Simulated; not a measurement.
# CoSn2 (I4/mcm): further runs

One crystal, CoSn2, is run at these levels: PBEsol; tasks: single point.

All numbers are computed with an electronic-structure code; they aren't measurements. Logs are shortened: lines on timing, memory, paths and dates and some standing lists are left out, and cuts for length are marked.

### Step 1. The crystal as given

The structure is tetragonal, space group I4/mcm (No. 140). The conventional cell has a = 6.365 Å, b = 6.365 Å, c = 5.457 Å, α = 90.00°, β = 90.00°, γ = 90.00°. Sn (site symmetry m2m) has 4 Co at 2.76 Å and 1 Sn at 2.84 Å as nearest neighbours. Co (site symmetry 422) is surrounded by 2 Co at 2.73 Å and 8 Sn at 2.76 Å.

### Step 2. Single point, PBEsol, collinear spin, ferromagnetic start

Contents of input.yaml:

```yaml
crystal:
  lattice:
    - [-3.1825, 3.1825, 2.7285]
    - [3.1825, -3.1825, 2.7285]
    - [3.1825, 3.1825, -2.7285]
  atoms:
    - { symbol: Sn, position: [0.842, 0.658, 0.5] }
    - { symbol: Sn, position: [0.342, 0.842, 0.184] }
    - { symbol: Sn, position: [0.158, 0.342, 0.5] }
    - { symbol: Sn, position: [0.658, 0.158, 0.816] }
    - { symbol: Co, position: [0.75, 0.75, 0.0], spin: 1.0 }
    - { symbol: Co, position: [0.25, 0.25, 0.0], spin: 1.0 }
hamiltonian:
  xc: pbesol
  pseudopotentials: { kind: paw }
magnetization:
  spin_polarized: true
  initial_magnetization: 2.0
  spin_locking: { lock_magnetization: hard }
kpoints:
  mp_grid: { grid: [6, 6, 6] }
scf:
  occupations: { method: fermi_dirac, width: 0.05 }
  lower_state_search: "off"
output:
  forces: true
  stress: true
  eigenvalues: true
```

Potentials or basis: built-in PAW.

Started as:

```
dft run input.yaml --threads 2 --pin off --max-ram 5632MiB --backend cpu --events-out ev --progress --plain --runs-dir out
```

What it wrote:

```text
Warning: output.stress: scf.convergence.dr2_threshold = 1e-7 eV (the SCF's general default) is looser than the 6e-10 eV advised for a printed stress (1e-10 eV for each atom of the cell: 6). What an SCF threshold leaves in a stress goes as its square root, and in the free energy as the threshold itself, and one threshold admits the most on a small cell: of the crystals measured, under no hybrid functional and no lock of the moments, on runs that ended without the residual-converged pass, on stresses that held no estimate of that error, the worst erred by over 100 MPa in a component at 1e-7 eV an atom and by under 5 at 1e-10. Set scf.convergence.dr2_threshold to 6e-10 eV or tighter. The threshold is an SCF's pass mark: one that does not reach it within its budget of iterations ends unconverged, or closes short of it on a stop that the run arms, and scf.convergence.dr2_threshold's page says what that costs each kind of run
Warning: RAYON_NUM_THREADS=2 ignored (pool sized by the plan → 2); use --threads N
Engine: dft, aarch64-unknown-linux-gnu
Pseudopotentials: kind: paw
Pseudopotential: Sn, paw, valence charge 14, recommended cutoff 420 eV (normal), Sn.paw
Pseudopotential: Co, paw, valence charge 17, recommended cutoff 420 eV (normal), Co.paw
Functional definition: PBEsol
  exchange = pbesol_x
  correlation = pbesol_c
Crystal: 6 atoms, lattice volume = 110.540 Å³
Basis set: ecut = 420 eV, 2169 PW (Γ), exchange–correlation on 72×72×72 points (8 copies of the dense FFT grid, shifted against one another)
Bands: 56, of which v1, the nominal top of the filled ones, is band 45 counted from 1 (44 counted from 0)
Symmetry: 16 space group operations
Space group: I4/mcm (ITA 140), of the structure as read, at distance tolerance 4.8e-5 Å
Magnetic group: BNS 140.541 (UNI 1201), of the structure as read, at distance tolerance 4.8e-5 Å
k-points: 30 of 216
Non-local potential: Sn, projectors of the file, l = 0: 2, l = 1: 2, l = 2: 2, l = 3: 2
Non-local potential: Co, projectors of the file, l = 0: 3, l = 1: 2, l = 2: 3, l = 3: 1
PAW form: soft (Blöchl's): semilocal exchange-correlation on the pseudo side does not see the compensation charge
PAW frozen core: Sn, regenerated for the run's functional, and the local potential with it (the file was generated under x = pbe(κ = 0.804, μ = 0.2195149727645171), c = pbe(β = 0.06672455060314922))
PAW frozen core: Co, regenerated for the run's functional, and the local potential with it (the file was generated under x = pbe(κ = 0.804, μ = 0.2195149727645171), c = pbe(β = 0.06672455060314922))
PAW one-centre angular grid: Sn, 590 points (default); XC on 64 Gauss nodes
PAW one-centre angular grid: Co, 590 points (default); XC on 64 Gauss nodes
Initial density: superposition of atomic densities (chi_scale 0.1, normalization cell)
Starting moments: Σ|m| = 2 μB on 2 of 6 sites
Initial wavefunctions: pseudopotential atomic-orbital guess
Functional: x = pbesol(κ = 0.804, μ = 0.12345679012345678), c = pbesol(β = 0.046)
SCF iter   1: F=—  HF=-33990.090991 eV  |F-HF|=—  |Δ(HF+E_count)|=         —  Δρ=1.23e-1 (↑6.93e-2 ↓1.23e-1)  dr2=4.72e1  dr2_m=7.44e-1  M=2.000 μB ∫|m|=2.000 μB  β_m=0.30  ethr=3.10e-3  ⟨swp⟩=6.2  Hψ=12581  notcnv=0  defer=34
preconditioner: auto → Kerker (q_TF=auto, 2.636 Å⁻¹)  [metal: Δε(μ)=0.016 eV  Ē_g=16.222 eV  σ=0.050 eV  W_gap=0.08  n_scr=34 (ndim 8)  ℏωp=30.4 eV  f_vac=0.000  D(μ)=3.48/eV (n_scr^D=18)]
spin=Collinear: Kerker preconditioning applied to the charge; magnetization (m = ρ↑ − ρ↓) channel mixes plain (no charge-response kernel on spin).
SCF iter   2: F=—  HF=-33987.325992 eV  |F-HF|=—  |Δ(HF+E_count)|=    2.76e0  Δρ=7.78e-2 (↑6.52e-2 ↓7.78e-2)  dr2=1.09e1  dr2_m=7.80e-2  M=2.000 μB ∫|m|=2.027 μB  β_m=0.25  ethr=3.10e-3  ⟨swp⟩=3.0  Hψ=7615  notcnv=0  defer=196
SCF iter   3: F=—  HF=-33986.134085 eV  |F-HF|=—  |Δ(HF+E_count)|=    1.19e0  Δρ=1.83e-2 (↑1.47e-2 ↓1.83e-2)  dr2=3.44e0  dr2_m=2.10e-2  M=2.000 μB ∫|m|=2.003 μB  β_m=0.44  ethr=3.10e-3  ⟨swp⟩=2.3  Hψ=6081  notcnv=0  defer=150
SCF iter   4: F=—  HF=-33985.459268 eV  |F-HF|=—  |Δ(HF+E_count)|=   6.75e-1  Δρ=3.06e-2 (↑2.02e-2 ↓3.06e-2)  dr2=1.93e0  dr2_m=3.54e-2  M=2.000 μB ∫|m|=2.060 μB  β_m=0.53  ethr=3.10e-3  ⟨swp⟩=2.7  Hψ=5017  notcnv=0  defer=167
SCF iter   5: F=—  HF=-33985.438602 eV  |F-HF|=—  |Δ(HF+E_count)|=   2.07e-2  Δρ=2.41e-2 (↑1.51e-2 ↓2.41e-2)  dr2=1.15e0  dr2_m=2.35e-2  M=2.000 μB ∫|m|=2.060 μB  β_m=0.77  ethr=2.15e-3  ⟨swp⟩=1.4  Hψ=3709  notcnv=0  defer=156
SCF iter   6: F=—  HF=-33985.355020 eV  |F-HF|=—  |Δ(HF+E_count)|=   8.36e-2  Δρ=3.17e-3 (↑3.17e-3 ↓1.06e-3)  dr2=3.01e-2  dr2_m=2.00e-3  M=2.000 μB ∫|m|=2.053 μB  β_m=0.88  ethr=1.28e-3  ⟨swp⟩=2.0  Hψ=4158  notcnv=0  defer=156
SCF iter   7: F=—  HF=-33985.353430 eV  |F-HF|=—  |Δ(HF+E_count)|=   1.59e-3  Δρ=2.34e-3 (↑2.34e-3 ↓8.86e-4)  dr2=1.36e-2  dr2_m=8.50e-4  M=2.000 μB ∫|m|=2.060 μB  β_m=0.94  ethr=3.35e-5  ⟨swp⟩=1.1  Hψ=3913  notcnv=0  defer=152
SCF iter   8: F=—  HF=-33985.352776 eV  |F-HF|=—  |Δ(HF+E_count)|=   6.55e-4  Δρ=1.22e-3 (↑1.22e-3 ↓4.65e-4)  dr2=3.28e-3  dr2_m=3.30e-4  M=2.000 μB ∫|m|=2.065 μB  β_m=0.97  ethr=1.51e-5  ⟨swp⟩=1.0  Hψ=3208  notcnv=0  defer=152
SCF iter   9: F=—  HF=-33985.352684 eV  |F-HF|=—  |Δ(HF+E_count)|=   9.15e-5  Δρ=5.86e-4 (↑5.86e-4 ↓2.72e-4)  dr2=7.96e-4  dr2_m=7.13e-5  M=2.000 μB ∫|m|=2.069 μB  β_m=0.99  ethr=3.64e-6  ⟨swp⟩=1.1  Hψ=3217  notcnv=0  defer=152
SCF iter  10: F=—  HF=-33985.352673 eV  |F-HF|=—  |Δ(HF+E_count)|=   1.09e-5  Δρ=1.21e-4 (↑1.19e-4 ↓1.21e-4)  dr2=5.18e-5  dr2_m=2.77e-7  M=2.000 μB ∫|m|=2.071 μB  β_m=0.99  ethr=8.85e-7  ⟨swp⟩=1.6  Hψ=3310  notcnv=0  defer=152
SCF iter  11: F=—  HF=-33985.352678 eV  |F-HF|=—  |Δ(HF+E_count)|=   4.54e-6  Δρ=2.18e-5 (↑1.12e-5 ↓2.18e-5)  dr2=1.27e-6  dr2_m=3.23e-8  M=2.000 μB ∫|m|=2.072 μB  β_m=1.00  ethr=5.76e-8  ⟨swp⟩=1.9  Hψ=3515  notcnv=0  defer=152
iter 12 met the thresholds in force, and the SCF goes on: an eigenvalue changes by 1.40 meV, over its tolerance of 0.50 meV (output.eigenvalues, Limitations)
SCF iter  12: F=-33985.352678 eV  HF=-33985.352678 eV  |F-HF|=1.03e-7  |Δ(HF+E_count)|=   3.19e-8  Δρ=4.48e-6 (↑4.48e-6 ↓4.22e-6)  dr2=9.90e-8  dr2_m=1.37e-10  M=2.000 μB ∫|m|=2.072 μB  β_m=0.96  ethr=1.11e-10  ⟨swp⟩=10.5  Hψ=14711  notcnv=0
iter 13 met the thresholds in force, and the SCF goes on: an eigenvalue changes by 0.78 meV, over its tolerance of 0.50 meV (output.eigenvalues, Limitations)
SCF iter  13: F=-33985.352678 eV  HF=-33985.352678 eV  |F-HF|=3.06e-8  |Δ(HF+E_count)|=   9.17e-9  Δρ=3.17e-6 (↑2.80e-6 ↓3.17e-6)  dr2=3.04e-8  dr2_m=4.05e-11  M=2.000 μB ∫|m|=2.072 μB  β_m=1.00  ethr=1.10e-10  ⟨swp⟩=2.5  Hψ=9938  notcnv=0
Mixer restart at iter 13: flushing history
SCF iter  14: F=-33985.352674 eV  HF=-33985.352678 eV  |F-HF|=4.26e-6  |Δ(HF+E_count)|=   3.21e-7  Δρ=3.97e-5 (↑2.99e-5 ↓3.97e-5)  dr2=4.59e-6  dr2_m=2.72e-8  M=2.000 μB ∫|m|=2.072 μB  β_m=1.00  ethr=3.38e-11  ⟨swp⟩=3.0  Hψ=6357  notcnv=0  κ⁻¹=1.0e0(r=1)
SCF iter  15: F=-33985.352678 eV  HF=-33985.352678 eV  |F-HF|=1.70e-9  |Δ(HF+E_count)|=   3.23e-7  Δρ=6.35e-7 (↑6.29e-7 ↓6.35e-7)  dr2=2.06e-9  dr2_m=8.29e-13  M=2.000 μB ∫|m|=2.072 μB  ethr=3.38e-11  ⟨swp⟩=2.1  Hψ=10835  notcnv=0
SCF 1 converged in 15 iterations: F = -33985.352678 eV  dr2 = 2.06e-9
SCF converged after 15 iterations
Stability checked in part: among states of this total moment the steps that led to this state did not find it unstable. No probe was made; neither looks for a lower state of another moment (fixed_total_moment; see scf.lower_state_search)
an eigenvalue changed by more than its tolerance at an iteration that met the thresholds in force, so the SCF went on 2 times, its first undamped step at iteration 13: the last check found none over its tolerance
Magnetization: 2.0000 μB (46.0000 up, 44.0000 down)
Absolute magnetization: 2.0685 μB (∫|ρ↑−ρ↓|, with the PAW one-centre terms)
Spin contamination: 0.0457 ħ² per cell (⟨S²⟩ above its minimum at these occupations)
Per-site moments (μB) at R_I (Å): [(0.02149819192551225, 1.138017082793212), (0.021498191925512396, 1.1380170827932117), (0.021498191925512333, 1.138017082793212), (0.02149819192551254, 1.138017082793212), (0.9128956078477967, 1.12550625), (0.9128956078477964, 1.12550625)]
Free energy (F): -33985.352678 eV
Harris-Foulkes:  -33985.352678 eV  (|F-HF|=1.70e-9)
Internal energy: -33985.298197 eV  (E = F + TS)
E sigma→0 (E₀):  -33985.325437 eV
Entropy (-TS):   -0.054481 eV (-9.080 meV/atom)
Fermi energy:    14.738709 (↑ 14.979901, ↓ 14.497517) eV
--- Per-component energies (eV) ---
  E_band       = -718.284591
  E_kinetic    = 1662.340015
  E_local      = -9855.890435  (includes V_loc(G=0)·N_el)
  E_nonlocal   = 803.258800
  E_hartree    = 4942.550731
  E_xc         = -1832.967272
  E_vxc        = -797.900665  (∫ρ·V_xc dr)
  E_paw        = -19238.946120  (= ΣΔE_a)
  E_vpaw       = -2415.194906  (= ΣTr[D̂ρ^β])
  E_aug_tail   = 0.000024  (compensation charges beyond the density's cutoff)
  E_ewald      = -10467.160138
  E_core_change = 1.516198  (= ΣΔE_core)
  E_smearing   = -0.054481  (= −TS)
  E_closure    = -0.000000  (closes the sum)
  Σ components = -33985.352678   (vs F -33985.352678, Δ=0.00e0)
--- Forces (eV/Å), atoms counted from 1 ---
  atom   1  Sn     0.57403404    -0.57403404     0.00000000
  atom   2  Sn    -0.57403404    -0.57403404    -0.00000000
  atom   3  Sn    -0.57403404     0.57403404     0.00000000
  atom   4  Sn     0.57403404     0.57403404     0.00000000
  atom   5  Co     0.00000000     0.00000000    -0.00000000
  atom   6  Co    -0.00000000     0.00000000     0.00000000
  max |Σ_I F_I| component: 4.44e-16 eV/Å
--- Stress (GPa, compression-positive) ---
       -1.430305       0.000000       0.000000
        0.000000      -1.430305       0.000000
        0.000000      -0.000000      -3.260873
  P = ⅓ Tr σ = -2.0405 GPa (-20.405 kbar)
--- Band table (eV; the first three rows and the last of 60) ---
  k-point 0 ↑: bands = ["-80.1212", "-80.1156", "-43.6958", "-43.6312", "-43.5139", "-43.5139", "-43.5078", "-43.5078", "-6.8151", "-6.7858", "-6.7467", "-6.7292", "-6.7256", "-6.7256", "-6.6752", "-6.6644", "-6.6644", "-6.6240", "-6.5843", "-6.5843", "-6.5810", "-6.5679", "-6.5483", "-6.5244", "-6.5244", "-6.4957", "-6.4957", "-6.4844", "2.6077", "8.5081", "9.4359", "9.4359", "11.1070", "11.1375", "11.1375", "11.3767", "11.8815", "12.4311", "12.4311", "12.4417", "12.6475", "12.8262", "13.1152", "13.2060", "13.5294", "13.5294", "14.6512", "14.6965", "14.6965", "14.7753", "17.0527", "19.6351", "19.7903", "19.7903", "20.1157", "22.2668"]
  k-point 1 ↑: bands = ["-80.1211", "-80.1156", "-43.6958", "-43.6312", "-43.5139", "-43.5138", "-43.5078", "-43.5078", "-6.8312", "-6.7966", "-6.7678", "-6.7205", "-6.7165", "-6.7165", "-6.6652", "-6.6597", "-6.6527", "-6.6207", "-6.5982", "-6.5949", "-6.5869", "-6.5458", "-6.5410", "-6.5321", "-6.5266", "-6.5178", "-6.4879", "-6.4644", "2.8223", "7.7954", "8.8216", "9.4507", "10.6366", "11.2295", "11.3891", "11.7565", "11.7630", "12.0767", "12.3007", "12.4988", "12.7013", "13.1340", "13.3314", "13.5036", "13.5168", "13.9714", "14.7417", "15.2838", "15.3703", "15.4067", "17.3699", "17.7591", "18.1170", "21.7662", "22.0180", "22.2181"]
  k-point 2 ↑: bands = ["-80.1211", "-80.1156", "-43.6959", "-43.6312", "-43.5140", "-43.5138", "-43.5078", "-43.5078", "-6.8534", "-6.8002", "-6.7972", "-6.7249", "-6.7054", "-6.6975", "-6.6668", "-6.6518", "-6.6389", "-6.6260", "-6.6074", "-6.5938", "-6.5851", "-6.5505", "-6.5359", "-6.5321", "-6.5299", "-6.5136", "-6.4681", "-6.4582", "3.4523", "6.1881", "8.3462", "9.4728", "10.8607", "11.0186", "11.1324", "11.4280", "11.8760", "12.1761", "12.6975", "12.7012", "12.8740", "13.0355", "13.1340", "13.4595", "13.5238", "14.6777", "15.3279", "15.6881", "16.5273", "16.9480", "17.4562", "18.3820", "18.4917", "20.2994", "21.0988", "21.4998"]
  k-point 29 ↓: bands = ["-79.0910", "-79.0854", "-42.5814", "-42.5814", "-42.5749", "-42.5749", "-42.5420", "-42.4739", "-6.8406", "-6.8373", "-6.8134", "-6.7315", "-6.6619", "-6.6619", "-6.6529", "-6.6529", "-6.6302", "-6.6302", "-6.6071", "-6.5827", "-6.5704", "-6.5352", "-6.5150", "-6.5115", "-6.4973", "-6.4973", "-6.4621", "-6.4621", "5.9633", "6.3143", "6.3143", "7.3874", "8.5103", "8.8727", "12.1385", "12.1385", "12.9096", "13.1645", "13.4767", "13.8629", "13.9939", "14.3802", "14.3802", "15.0717", "15.2674", "15.9062", "17.2178", "17.2178", "17.6758", "17.6758", "17.6917", "19.8702", "20.7526", "20.7526", "21.4540", "22.9461"]
```

Run time: 40 s. Hardware: 2 threads of Arm Neoverse N1, shared host; peak memory 0.58 GiB.

What came out:

* Free energy: -33985.3527 eV
* Pressure: -2.0 GPa
* Largest force: 0.812 eV/Å
* Net moment: 2.00 μB per cell
* Absolute moment: 2.07 μB per cell
* Site moments: Sn +0.02; Co +0.91 μB

Forces on the atoms (eV/Å):
```
Sn   0.574 -0.574  0.000
Sn  -0.574 -0.574  0.000
Sn  -0.574  0.574  0.000
Sn   0.574  0.574  0.000
Co   0.000  0.000  0.000
Co   0.000  0.000  0.000
```

Caveat: the total moment is fixed, so each spin has its own Fermi level; the PAW data sets come from PBE, with cores solved anew for the run's functional, which leaves a small shift of forces and pressure; the thresholds are loose for stress.

### Step 3. Single point, PBEsol, collinear spin, ferromagnetic start

Edit input.yaml of step 2 so:

```diff
@@ -10,4 +10,4 @@
     - { symbol: Sn, position: [0.658, 0.158, 0.816] }
-    - { symbol: Co, position: [0.75, 0.75, 0.0], spin: 1.0 }
-    - { symbol: Co, position: [0.25, 0.25, 0.0], spin: 1.0 }
+    - { symbol: Co, position: [0.75, 0.75, 0.0], spin: 1.5 }
+    - { symbol: Co, position: [0.25, 0.25, 0.0], spin: 1.5 }
 hamiltonian:
@@ -17,3 +17,3 @@
   spin_polarized: true
-  initial_magnetization: 2.0
+  initial_magnetization: 3.0
   spin_locking: { lock_magnetization: hard }
@@ -28 +28,5 @@
   eigenvalues: true
+  write_density: true
+  write_potential: true
+  elf: true
+  volumetric_format: npy
```

Potentials or basis: built-in PAW.

Started as:

```
dft run input.yaml --threads 2 --pin off --max-ram 5632MiB --backend cpu --events-out ev --progress --plain --runs-dir out
```

Wall time 35 s (2 threads of Arm Neoverse N1, shared host); peak memory 0.58 GiB.

It converged, with:

- Free energy: -33985.0630 eV
- Pressure: 0.1 GPa
- Largest force: 0.729 eV/Å
- Net moment: 3.00 μB per cell
- Absolute moment: 3.07 μB per cell
- Site moments: Sn +0.05; Co +1.32 μB

Forces in eV/Å, atoms in the order of the input:
```
Sn   0.516 -0.516  0.000
Sn  -0.516 -0.516  0.000
Sn  -0.516  0.516  0.000
Sn   0.516  0.516  0.000
Co   0.000  0.000  0.000
Co   0.000  0.000  0.000
```

Stress tensor (GPa, compression positive):
```
 1.62  0.00  0.00
 0.00  1.62  0.00
 0.00  0.00 -2.87
```

Caveat: the total moment is fixed, so each spin has its own Fermi level; the PAW data sets come from PBE, with cores solved anew for the run's functional, which leaves a small shift of forces and pressure; the thresholds are loose for stress.
